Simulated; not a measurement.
# Cr on a Ca site in CaF2, part 3 of 3

Aim: make a Cr on a Ca site in a supercell of 60 atoms of CaF2, relax it, in the charges +1, 0, -1, and find its formation energy, moment and surroundings.

DFT PBE, scalar-relativistic, plane waves, PAW.

## 18. Relaxing the defect, charge -1


input.yaml reads:

```yaml
crystal:
  lattice:
    - [8.2676431447, -2.7558810482, 5.5117620964]
    - [-8.2676431447, 2.7558810482, 5.5117620964]
    - [-2.7558810482, -8.2676431447, -5.5117620964]
  atoms:
    - { symbol: Cr, position: [0.4, 0.2, 0.6], spin: 3.0 }
    - { symbol: Ca, position: [0.7483114097, 0.2497612255, 0.5002677516] }
    - { symbol: Ca, position: [0.1017588047, 0.2998076601, 0.4015664648] }
    - { symbol: Ca, position: [0.4497612255, 0.3494934739, 0.3014498158] }
    - { symbol: Ca, position: [0.9, 0.7, 0.6] }
    - { symbol: Ca, position: [0.799758881, 0.3995036153, 0.1992624963] }
    - { symbol: Ca, position: [0.2505065261, 0.7519563419, 0.5002677516] }
    - { symbol: Ca, position: [0.15, 0.45, 0.1] }
    - { symbol: Ca, position: [0.0516885903, 0.1502387745, 0.6997322484] }
    - { symbol: Ca, position: [0.5995036153, 0.800241119, 0.3997447343] }
    - { symbol: Ca, position: [0.4998076601, 0.4982411953, -0.0019511447] }
    - { symbol: Ca, position: [0.9519563419, 0.8516885903, 0.3014498158] }
    - { symbol: Ca, position: [0.8480436581, 0.5483114097, 0.8985501842] }
    - { symbol: Ca, position: [0.3001923399, 0.9017588047, 0.2019511447] }
    - { symbol: Ca, position: [0.2004963847, 0.599758881, 0.8002552657] }
    - { symbol: Ca, position: [0.65, 0.95, 0.1] }
    - { symbol: Ca, position: [0.5494934739, 0.6480436581, 0.6997322484] }
    - { symbol: Ca, position: [0.000241119, 0.0004963847, 0.0007375037] }
    - { symbol: Ca, position: [0.3502387745, 0.0505065261, 0.8985501842] }
    - { symbol: Ca, position: [0.6982411953, 0.1001923399, 0.7984335352] }
    - { symbol: F, position: [0.5742965346, 0.9759435694, 0.3001811996] }
    - { symbol: F, position: [0.925884665, 0.0257034654, 0.2016470348] }
    - { symbol: F, position: [0.2759401011, 0.0756816177, 0.1010927857] }
    - { symbol: F, position: [0.6240564306, 0.1242376301, -0.0016470348] }
    - { symbol: F, position: [0.0749493785, 0.4750621188, 0.2999063834] }
    - { symbol: F, position: [0.9751557354, 0.1750429951, 0.9000936166] }
    - { symbol: F, position: [0.4249570049, 0.5250506215, 0.2001127403] }
    - { symbol: F, position: [0.3264559147, 0.2233890181, 0.7944381581] }
    - { symbol: F, position: [0.2289508599, 0.9320177566, 0.4055618419] }
    - { symbol: F, position: [0.774588832, 0.5748473153, 0.0989072143] }
    - { symbol: F, position: [0.6679822434, 0.2735440853, 0.6969331034] }
    - { symbol: F, position: [0.1249378812, 0.6248442646, -0.0001127403] }
    - { symbol: F, position: [0.0251526847, 0.3240598989, 0.5997415166] }
    - { symbol: F, position: [0.4757623699, 0.674115335, 0.8998188004] }
    - { symbol: F, position: [0.3766109819, 0.3710491401, 0.5030668966] }
    - { symbol: F, position: [0.824861107, 0.7247037101, 0.8004668897] }
    - { symbol: F, position: [0.7242368204, 0.4243942174, 0.3995331103] }
    - { symbol: F, position: [0.1756057826, 0.775138893, 0.699842603] }
    - { symbol: F, position: [0.5243183823, 0.825411168, 0.6002584834] }
    - { symbol: F, position: [0.8752962899, 0.8757631796, 0.500157397] }
    - { symbol: F, position: [0.4233890181, 0.0289508599, 0.6969331034] }
    - { symbol: F, position: [0.7748473153, 0.0759401011, 0.6002584834] }
    - { symbol: F, position: [0.1320177566, 0.1264559147, 0.5030668966] }
    - { symbol: F, position: [0.4735440853, 0.1766109819, 0.4055618419] }
    - { symbol: F, position: [0.9247037101, 0.5242368204, 0.699842603] }
    - { symbol: F, position: [0.8248442646, 0.2249570049, 0.2999063834] }
    - { symbol: F, position: [0.2756816177, 0.574588832, 0.5997415166] }
    - { symbol: F, position: [0.1759435694, 0.2757623699, 0.2016470348] }
    - { symbol: F, position: [0.0757631796, 0.9756057826, 0.8004668897] }
    - { symbol: F, position: [0.6243942174, 0.624861107, 0.500157397] }
    - { symbol: F, position: [0.5240598989, 0.3243183823, 0.0989072143] }
    - { symbol: F, position: [0.975138893, 0.6752962899, 0.3995331103] }
    - { symbol: F, position: [0.874115335, 0.3742965346, -0.0016470348] }
    - { symbol: F, position: [0.3242376301, 0.725884665, 0.3001811996] }
    - { symbol: F, position: [0.2257034654, 0.4240564306, 0.8998188004] }
    - { symbol: F, position: [0.6750621188, 0.7751557354, 0.2001127403] }
    - { symbol: F, position: [0.5710491401, 0.4679822434, 0.7944381581] }
    - { symbol: F, position: [0.025411168, 0.8251526847, 0.1010927857] }
    - { symbol: F, position: [0.3750429951, 0.8749493785, -0.0001127403] }
    - { symbol: F, position: [0.7250506215, 0.9249378812, 0.9000936166] }
  host:
    lattice:
      - [0.0, 2.7558810482, 2.7558810482]
      - [2.7558810482, 0.0, 2.7558810482]
      - [2.7558810482, 2.7558810482, 0.0]
    atoms:
      - { symbol: Ca, position: [0.0, 0.0, 0.0] }
      - { symbol: F, position: [0.75, 0.75, 0.75] }
      - { symbol: F, position: [0.25, 0.25, 0.25] }
total_charge: -1
basis:
  ecutwfc: 420
  xc_grid: 2
kpoints:
  mp_grid: { grid: [1, 1, 1], shift: [0.0, 0.0, 0.0] }
hamiltonian:
  xc: pbe
scf:
  occupations: { method: gaussian, width: 0.01 }
output:
  forces: true
  stress: false
  eigenvalues: true
  populations: true
  charged_corrections:
    defect_position: [0.4, 0.2, 0.6]
    epsilon: [[8.7475, 0.0, 0.0], [0.0, 8.7475, 0.0], [0.0, 0.0, 8.7475]]
magnetization:
  spin_polarized: true
relax:
  adjacent_minimum: "off"
  f_tol: 0.025
  max_steps: 45
```

Command:

```console
dft run input.yaml --threads 4 --pin off --max-ram 10240MiB --backend cpu --events-out ev --progress --plain --runs-dir out
```

The log of the run, cut to the lines that bear on the results:

```text
Warning: RAYON_NUM_THREADS=4 ignored (pool sized by the plan → 4); use --threads N
[...]
Pseudopotentials: kind: paw
Pseudopotential: Cr, paw, valence charge 14, recommended cutoff 420 eV (normal), Cr.paw
Pseudopotential: Ca, paw, valence charge 10, recommended cutoff 420 eV (normal), Ca.paw
Pseudopotential: F, paw, valence charge 7, recommended cutoff 420 eV (normal), F.paw
Functional definition: PBE
[...]
Crystal: 60 atoms, lattice volume = 837.223 Å³
[...]
Starting moments: Σ|m| = 3 μB on 1 of 60 sites; this step starts from the density that it was given
[...]
spin=Collinear: Resta preconditioning applied to the charge; magnetization (m = ρ↑ − ρ↓) channel mixes plain (no charge-response kernel on spin).
[...]
SCF iter   8: F=—  HF=-70342.319374 eV  |F-HF|=—  |Δ(HF+E_count)|=   5.23e-6  Δρ=3.63e-5 (↑3.63e-5 ↓4.67e-6)  dr2=1.72e-5  dr2_m=2.36e-6  M=5.000 μB ∫|m|=5.014 μB  β_m=0.79  ethr=2.29e-9  ⟨swp⟩=2.5  Hψ=1096  notcnv=0  defer=105
```

## 19. The log goes on: Cr on a Ca site (a), charge -1, atoms relaxed at the host's cell

Output, continued, cut to the lines that bear on the results:

```text
SCF iter   9: F=—  HF=-70342.319377 eV  |F-HF|=—  |Δ(HF+E_count)|=   2.16e-6  Δρ=1.20e-5 (↑1.20e-5 ↓3.28e-6)  dr2=6.15e-7  dr2_m=2.55e-7  M=5.000 μB ∫|m|=5.014 μB  β_m=0.90  ethr=2.29e-9  ⟨swp⟩=2.5  Hψ=1050  notcnv=0  defer=105
[...]
relax step   2: F+E_penalty+E_count = -70342.31937544 eV  Δ(F+E_penalty+E_count) = -5.999e-1 eV  max|allowed force component| = 2.400e-1 eV/Å  Δτ_max = 0.1003 Å  (10 SCF iters, dr2 threshold 1.70e-5 eV, accepted)
[...]
  F (periodic)     = -70342.479064  (uncorrected; the corrections below are reported, never added to it)
[...]
  F Makov-Payne    = -70342.226914  (F + E_corr1; no measured alignment; for a localised charge, not one spread in a band: unchecked)
  no potential alignment in this run, which stands beside a crystal: run the host's input off dft write-host-input, and read the two finished runs by dft place-levels (neither reads a slab, a wire or a sheet, whose cell leaves a vacuum)
--- Band table (eV) ---
```

## 20. The log goes on: Cr on a Ca site (a), charge -1, atoms relaxed at the host's cell

Output, continued, cut to the lines that bear on the results:

```text
[...]
--- Relaxed structure (5 steps of the walk, 5 accepted, 0 SCFs on fresh bases) ---
  F+E_penalty+E_count = -70342.47906423 eV   max|allowed force component| = 1.135e-2 eV/Å
  atoms:
    - { symbol: Cr, position: [0.4, 0.19999999999999998, 0.6] }
    - { symbol: Ca, position: [0.7481194647958427, 0.249421644323868, 0.501342065182071] }
    - { symbol: Ca, position: [0.10166864332185997, 0.3000648905173919, 0.4017335338392519] }
[...]
    47      F      7.7688     0.0001
    48      F      7.7687     0.0001
    49      F      7.7687     0.0001
    50      F      7.7692     0.0001
    51      F      7.7687     0.0001
    52      F      7.7688     0.0001
    53      F      7.7688     0.0001
    54      F      7.7688     0.0001
    55      F      7.7698     0.0000
    56      F      7.7473     0.0112
    57      F      7.7692     0.0001
    58      F      7.7698     0.0000
    59      F      7.7698     0.0000
  spilling = 0.008342 (of n_electrons = 485.000000)
```

Wall time 2.2 min (4 threads of Intel Xeon at 2.50GHz (Skylake/Cascade Lake), shared host); peak memory 1.8 GiB.

Step by step:

| step | energy from step 1 (eV/cell) | largest force component (eV/Å) |
| --- | --- | --- |
| 1 | 0.0000 | 0.5208 |
| 2 | -0.5999 | 0.2400 |
| 3 | -0.7129 | 0.1155 |
| 4 | -0.7577 | 0.0387 |
| 5 | -0.7596 | 0.0114 |

Step 1 is the start.

The largest move, 0.19 Å, is shared by several atoms, F31 among them.

The cell's moment is 5.00 μB; within the atoms' spheres the largest parts sit on Cr1 (4.16).

## 21. Charge -1 again, with another moment

From the relaxed positions the run starts again with a total moment of 1 μB; the lower of the two states is kept.

input.yaml reads:

```yaml
crystal:
  lattice:
    - [8.2676431447, -2.7558810482, 5.5117620964]
    - [-8.2676431447, 2.7558810482, 5.5117620964]
    - [-2.7558810482, -8.2676431447, -5.5117620964]
  atoms:
    - { symbol: Cr, position: [0.4, 0.2, 0.6], spin: 1.0 }
    - { symbol: Ca, position: [0.7481194648, 0.2494216443, 0.5013420652] }
    - { symbol: Ca, position: [0.1016686433, 0.3000648905, 0.4017335338] }
    - { symbol: Ca, position: [0.4494216443, 0.3480795791, 0.3013021795] }
    - { symbol: Ca, position: [0.9, 0.7, 0.6] }
    - { symbol: Ca, position: [0.8019173637, 0.4007995253, 0.202716889] }
    - { symbol: Ca, position: [0.2519204209, 0.7532226004, 0.5013420652] }
    - { symbol: Ca, position: [0.15, 0.45, 0.1] }
    - { symbol: Ca, position: [0.0518805352, 0.1505783557, 0.6986579348] }
    - { symbol: Ca, position: [0.6007995253, 0.7980826363, 0.3988821616] }
    - { symbol: Ca, position: [0.5000648905, 0.4983313567, -0.0016037528] }
    - { symbol: Ca, position: [0.9532226004, 0.8518805352, 0.3013021795] }
    - { symbol: Ca, position: [0.8467773996, 0.5481194648, 0.8986978205] }
    - { symbol: Ca, position: [0.2999351095, 0.9016686433, 0.2016037528] }
    - { symbol: Ca, position: [0.1992004747, 0.6019173637, 0.8011178384] }
    - { symbol: Ca, position: [0.65, 0.95, 0.1] }
    - { symbol: Ca, position: [0.5480795791, 0.6467773996, 0.6986579348] }
    - { symbol: Ca, position: [-0.0019173637, -0.0007995253, -0.002716889] }
    - { symbol: Ca, position: [0.3505783557, 0.0519204209, 0.8986978205] }
    - { symbol: Ca, position: [0.6983313567, 0.0999351095, 0.7982664662] }
    - { symbol: F, position: [0.5758464544, 0.9718208465, 0.2987080024] }
    - { symbol: F, position: [0.9228615481, 0.0241535456, 0.1959743921] }
    - { symbol: F, position: [0.2714134485, 0.0741785886, 0.0962944628] }
    - { symbol: F, position: [0.6281791535, 0.1268871559, 0.0040256079] }
    - { symbol: F, position: [0.0769282609, 0.47581383, 0.3018353091] }
    - { symbol: F, position: [0.9739785208, 0.1750929518, 0.8981646909] }
    - { symbol: F, position: [0.4249070482, 0.5230717391, 0.198885569] }
    - { symbol: F, position: [0.3216455065, 0.2273080173, 0.8108525992] }
    - { symbol: F, position: [0.2164554181, 0.9107929073, 0.3891474008] }
    - { symbol: F, position: [0.7778841258, 0.5751189857, 0.1037055372] }
    - { symbol: F, position: [0.6892070927, 0.2783544935, 0.7056625108] }
    - { symbol: F, position: [0.12418617, 0.6260214792, 0.001114431] }
    - { symbol: F, position: [0.0248810143, 0.3285865515, 0.6027651401] }
    - { symbol: F, position: [0.4731128441, 0.6771384519, 0.9012919976] }
    - { symbol: F, position: [0.3726919827, 0.3835445819, 0.4943374892] }
    - { symbol: F, position: [0.8245840511, 0.7260398725, 0.7979145583] }
    - { symbol: F, position: [0.7281253142, 0.4266694928, 0.4020854417] }
    - { symbol: F, position: [0.1733305072, 0.7754159489, 0.7014558214] }
    - { symbol: F, position: [0.5258214114, 0.8221158742, 0.5972348599] }
    - { symbol: F, position: [0.8739601275, 0.8718746858, 0.4985441786] }
    - { symbol: F, position: [0.4273080173, 0.0164554181, 0.7056625108] }
    - { symbol: F, position: [0.7751189857, 0.0714134485, 0.5972348599] }
    - { symbol: F, position: [0.1107929073, 0.1216455065, 0.4943374892] }
    - { symbol: F, position: [0.4783544935, 0.1726919827, 0.3891474008] }
    - { symbol: F, position: [0.9260398725, 0.5281253142, 0.7014558214] }
    - { symbol: F, position: [0.8260214792, 0.2249070482, 0.3018353091] }
    - { symbol: F, position: [0.2741785886, 0.5778841258, 0.6027651401] }
    - { symbol: F, position: [0.1718208465, 0.2731128441, 0.1959743921] }
    - { symbol: F, position: [0.0718746858, 0.9733305072, 0.7979145583] }
    - { symbol: F, position: [0.6266694928, 0.6245840511, 0.4985441786] }
    - { symbol: F, position: [0.5285865515, 0.3258214114, 0.1037055372] }
    - { symbol: F, position: [0.9754159489, 0.6739601275, 0.4020854417] }
    - { symbol: F, position: [0.8771384519, 0.3758464544, 0.0040256079] }
    - { symbol: F, position: [0.3268871559, 0.7228615481, 0.2987080024] }
    - { symbol: F, position: [0.2241535456, 0.4281791535, 0.9012919976] }
    - { symbol: F, position: [0.67581383, 0.7739785208, 0.198885569] }
    - { symbol: F, position: [0.5835445819, 0.4892070927, 0.8108525992] }
    - { symbol: F, position: [0.0221158742, 0.8248810143, 0.0962944628] }
    - { symbol: F, position: [0.3750929518, 0.8769282609, 0.001114431] }
    - { symbol: F, position: [0.7230717391, 0.92418617, 0.8981646909] }
  host:
    lattice:
      - [0.0, 2.7558810482, 2.7558810482]
      - [2.7558810482, 0.0, 2.7558810482]
      - [2.7558810482, 2.7558810482, 0.0]
    atoms:
      - { symbol: Ca, position: [0.0, 0.0, 0.0] }
      - { symbol: F, position: [0.75, 0.75, 0.75] }
      - { symbol: F, position: [0.25, 0.25, 0.25] }
total_charge: -1
basis:
  ecutwfc: 420
  xc_grid: 2
kpoints:
  mp_grid: { grid: [1, 1, 1], shift: [0.0, 0.0, 0.0] }
hamiltonian:
  xc: pbe
scf:
  occupations: { method: gaussian, width: 0.01 }
output:
  forces: true
  stress: false
  eigenvalues: true
  populations: true
  charged_corrections:
    defect_position: [0.4, 0.2, 0.6]
    epsilon: [[8.7475, 0.0, 0.0], [0.0, 8.7475, 0.0], [0.0, 0.0, 8.7475]]
magnetization:
  spin_polarized: true
relax:
  adjacent_minimum: "off"
  f_tol: 0.025
  max_steps: 45
```

Command:

```console
dft run input.yaml --threads 4 --pin off --max-ram 10240MiB --backend cpu --events-out ev --progress --plain --runs-dir out
```

The log of the run, cut to the lines that bear on the results:

```text
Warning: RAYON_NUM_THREADS=4 ignored (pool sized by the plan → 4); use --threads N
[...]
[... 5 set-up lines as earlier in the session ...]
[...]
Crystal: 60 atoms, lattice volume = 837.223 Å³
[...]
Starting moments: Σ|m| = 1 μB on 1 of 60 sites; this step starts from the density that it was given
[...]
spin=Collinear: Resta preconditioning applied to the charge; magnetization (m = ρ↑ − ρ↓) channel mixes plain (no charge-response kernel on spin).
[...]
SCF iter   3: F=—  HF=-70342.479064 eV  |F-HF|=—  |Δ(HF+E_count)|=   6.60e-7  Δρ=1.94e-6 (↑1.93e-6 ↓1.94e-6)  dr2=1.12e-7  dr2_m=3.54e-10  M=5.000 μB ∫|m|=5.017 μB  β_m=0.62  ethr=7.79e-11  ⟨swp⟩=2.0  Hψ=851  notcnv=0
```

## 22. The log goes on: Cr on a Ca site (a), charge -1, atoms relaxed at the host's cell, started again with a moment of 1 muB

Output, continued, cut to the lines that bear on the results:

```text
SCF iter   4: F=-70342.479064 eV  HF=-70342.479064 eV  |F-HF|=3.14e-9  |Δ(HF+E_count)|=   1.27e-7  Δρ=4.83e-7 (↑4.83e-7 ↓2.83e-7)  dr2=2.05e-9  dr2_m=8.14e-10  M=5.000 μB ∫|m|=5.017 μB  ethr=2.06e-11  ⟨swp⟩=4.5  Hψ=1864  notcnv=0
[...]
relax step   2: F+E_penalty+E_count = -70342.47906425 eV  Δ(F+E_penalty+E_count) = -3.744e-7 eV  max|allowed force component| = 1.135e-2 eV/Å  Δτ_max = 0.0000 Å  (4 SCF iters, accepted)
[...]
  F (periodic)     = -70342.479064  (uncorrected; the corrections below are reported, never added to it)
[...]
  F Makov-Payne    = -70342.226914  (F + E_corr1; no measured alignment; for a localised charge, not one spread in a band: unchecked)
  no potential alignment in this run, which stands beside a crystal: run the host's input off dft write-host-input, and read the two finished runs by dft place-levels (neither reads a slab, a wire or a sheet, whose cell leaves a vacuum)
--- Band table (eV) ---
[...]
```

## 23. The output, continued: Cr on a Ca site (a), charge -1, atoms relaxed at the host's cell, started again with a moment of 1 muB

The log, continued, cut to the lines that bear on the results:

```text
[...]
--- Relaxed structure (2 steps of the walk, 2 accepted, 0 SCFs on fresh bases) ---
  F+E_penalty+E_count = -70342.47906425 eV   max|allowed force component| = 1.135e-2 eV/Å
  atoms:
    - { symbol: Cr, position: [0.4, 0.19999999999999998, 0.6] }
    - { symbol: Ca, position: [0.7481194647999999, 0.2494216443, 0.5013420651999999] }
    - { symbol: Ca, position: [0.1016686433, 0.30006489049999996, 0.40173353379999993] }
[...]
    47      F      7.7688     0.0001
    48      F      7.7687     0.0001
    49      F      7.7687     0.0001
    50      F      7.7692     0.0001
    51      F      7.7687     0.0001
    52      F      7.7688     0.0001
    53      F      7.7688     0.0001
    54      F      7.7688     0.0001
    55      F      7.7698     0.0000
    56      F      7.7473     0.0112
    57      F      7.7692     0.0001
    58      F      7.7698     0.0000
    59      F      7.7698     0.0000
  spilling = 0.008342 (of n_electrons = 485.000000)
```

Wall time 59 s (4 threads of Intel Xeon at 2.50GHz (Skylake/Cascade Lake), shared host); peak memory 1.7 GiB.

The steps of the relaxation:

| step | energy from step 1 (eV/cell) | largest force component (eV/Å) |
| --- | --- | --- |
| 1 | 0.0000 | 0.0113 |
| 2 | 0.0000 | 0.0114 |

Step 1 is the start. Step 2 solves the same geometry again.

The cell's moment is 5.00 μB; within the atoms' spheres the largest parts sit on Cr1 (4.16).

Both starts end within 3 meV of each other, with 5.00 and 5.00 μB.

## 24. Putting the energies together

| charge | E(defect cell) - E(host) (eV) | image and alignment correction (eV) | over the neutral state, Fermi level at the valence top (eV) | formation energy (eV) | moment over the host's (μB) | largest move (Å) | neighbours |
| --- | --- | --- | --- | --- | --- | --- | --- |
| +1 | -1560.924 | 0.178 | -3.076 | 3.21 | 3.00 | 0.22 | 8 F at 2.17 Å |
| 0 | -1554.598 | 0.000 | 0.000 | 6.29 | 4.00 | 0.06 | 8 F at 2.32 Å |
| -1 | -1546.315 | 0.249 | 5.467 | 11.76 | 5.00 | 0.13 | 8 F at 2.51 Å |

Atoms are taken from and returned to the elements' standard states: Ca -1816.861 eV, Cr -3377.749 eV an atom at this level. Charged cells are corrected for image charges with the static dielectric tensor and aligned with the host's potential at far atoms (dft place-levels); the valence top of the host lies at 3.068 eV on the runs' scale, and no band-filling term is added.

| Fermi level (eV) | charge +1 | charge 0 | charge -1 |
| --- | --- | --- | --- |
| 0.00 | 3.21 | 6.29 | 11.76 |
| 1.78 | 5.00 | 6.29 | 9.97 |
| 3.57 | 6.78 | 6.29 | 8.19 |
| 5.35 | 8.57 | 6.29 | 6.40 |
| 7.14 | 10.35 | 6.29 | 4.62 |

## 25. Results

What follows sums up all 3 parts.

| quantity | value |
| --- | --- |
| formation energy, neutral (Γ alone, not converged) | 6.29 eV |
| moment, neutral (Γ alone) | 4.00 μB |
| nearest atoms after relaxation, one image of each, neutral | 8 F at 2.32 Å |
| level (+1/0) above the valence top | 3.08 eV |
| level (0/-1) above the valence top | 5.47 eV |

In words: The neutral defect changes the cell's moment by 4.00 μB. Among the charges computed the stable one is +1 at the valence top, changing to 0 at 3.08 eV, changing to -1 at 5.47 eV, in a gap of 7.14 eV. The alignment term, up to 0.07 eV here, is marked as doubtful by the program in a cell of this size. Levels are placed in the host's Kohn-Sham gap, which is usually too small at this level and squeezes them. A cell of 60 sites leaves finite-size errors of tenths of an eV, or more where the defect fills or empties host bands. A distortion of lower symmetry was not tried. Where the defect's electrons or holes spill into a band, band filling in so small a cell adds more.
